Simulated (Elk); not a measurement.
**Deep levels in InAgS$_{2}$**

```
CELL_PARAMETERS angstrom
1.91101 1.10332 6.46637
-1.91101 1.10332 6.46637
0.00000 -2.20665 6.46637
ATOMIC_POSITIONS crystal
In 0.00000 0.00000 0.00000
Ag 0.50000 0.50000 0.50000
S 0.25543 0.25543 0.25543
S 0.74457 0.74457 0.74457
```

Atoms are numbered in the order listed.

Structure from Materials Project entry mp-20162 (possibly hypothetical), not relaxed further.

Theory: DFT, PBE, all-electron APW+lo, Dirac cores, scalar-relativistic bands in Elk 11.2.3 with local patches.

Numerical set-up: a Γ-centred 10×10×10 k mesh, Fermi–Dirac smearing of 0.0272 eV, R·Kmax = 8 on the mean sphere radius, lmax = 10, no spin polarisation; Elk's stock basis has no local orbital for empty d or f shells, so empty levels can lie too high; no run of a second program bears this one out, and levels, gaps and moments can depend on Elk's basis and start.

Levels are Kohn–Sham eigenvalues in eV below the valence-band top. Cores are solved by the Dirac equation on point nuclei, without Breit or QED terms; the bands are scalar-relativistic. These are initial-state values: measured binding energies are usually larger (except deep s levels of the heaviest atoms), while splittings and shifts carry over better.

In1 (sphere radius 2.52 bohr, 47.09 e inside): 1s 27732.9, 2s 4147.5, 2p1/2 3867.4, 2p3/2 3656.5, 3s 783.44, 3p1/2 670.42, 3p3/2 632.32, 3d3/2 432.50, 3d5/2 424.69, 4s 115.08
S3 (sphere radius 2.13 bohr, 14.29 e inside): 1s 2399.0, 2s 205.09, 2p1/2 150.71, 2p3/2 149.45

Question: List the core levels of Ag2.

Answer: 1s 25311.8, 2s 3722.2, 2p1/2 3458.6, 2p3/2 3283.3, 3s 678.81, 3p1/2 573.98, 3p3/2 543.03, 3d3/2 357.51, 3d5/2 351.28.

Question: What are the spin–orbit splittings of the core shells of In1?

Answer: 2p 210.9 eV, 3p 38.1 eV, 3d 7.8 eV.

The Elk run behind this (4 atoms in its input) took 4.2 min of wall time on one thread (processor not recorded).
